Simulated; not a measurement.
Space group I-4 (No. 82). a = 5.852 Å, b = 5.852 Å, c = 9.157 Å, α = 90.00°, β = 90.00°, γ = 90.00°
```csv
atom,site,symmetry,x,y,z
In,2a,-4..,0.0000,0.0000,0.0000
P,2d,-4..,0.5000,0.0000,0.2500
S,8g,1,0.3036,0.2270,0.1316
```

Equation of state of this InPS$_{4}$ structure (not necessarily the ground state), with shape and atoms relaxed at each volume where symmetry leaves them free. These are results of DFT PBE, scalar-relativistic, plane waves, PAW, not measurements.

Settings: cutoff 420 eV, Γ-centred mesh 8×8×8 on the computed 6-atom cell, Gaussian smearing of 0.02 eV; no spin polarisation.

```json
{"V (Å³/atom)": "23.000", "E − E(largest V) (meV/atom)": "15.43", "P (GPa)": "3.05", "gap on mesh (eV)": "2.25"}
{"V (Å³/atom)": "23.784", "E − E(largest V) (meV/atom)": "3.21", "P (GPa)": "2.03", "gap on mesh (eV)": "2.27"}
{"V (Å³/atom)": "24.568", "E − E(largest V) (meV/atom)": "-4.65", "P (GPa)": "1.22", "gap on mesh (eV)": "2.30"}
{"V (Å³/atom)": "25.352", "E − E(largest V) (meV/atom)": "-8.95", "P (GPa)": "0.56", "gap on mesh (eV)": "2.32"}
{"V (Å³/atom)": "26.136", "E − E(largest V) (meV/atom)": "-10.35", "P (GPa)": "0.02", "gap on mesh (eV)": "2.33"}
{"V (Å³/atom)": "26.920", "E − E(largest V) (meV/atom)": "-9.36", "P (GPa)": "-0.41", "gap on mesh (eV)": "2.34"}
{"V (Å³/atom)": "27.704", "E − E(largest V) (meV/atom)": "-6.42", "P (GPa)": "-0.78", "gap on mesh (eV)": "2.34"}
{"V (Å³/atom)": "28.750", "E − E(largest V) (meV/atom)": "0.00", "P (GPa)": "-1.18", "gap on mesh (eV)": "2.33"}
```

Question: Fit a third-order Birch–Murnaghan equation to E(V).

Answer: V0 = 26.18 Å³/atom, B0 = 16 GPa, B0' = 5.6.

Cost: 8 runs of about 12 core-minutes in all, on Intel Xeon Platinum 8488C (Sapphire Rapids) (shared hosts).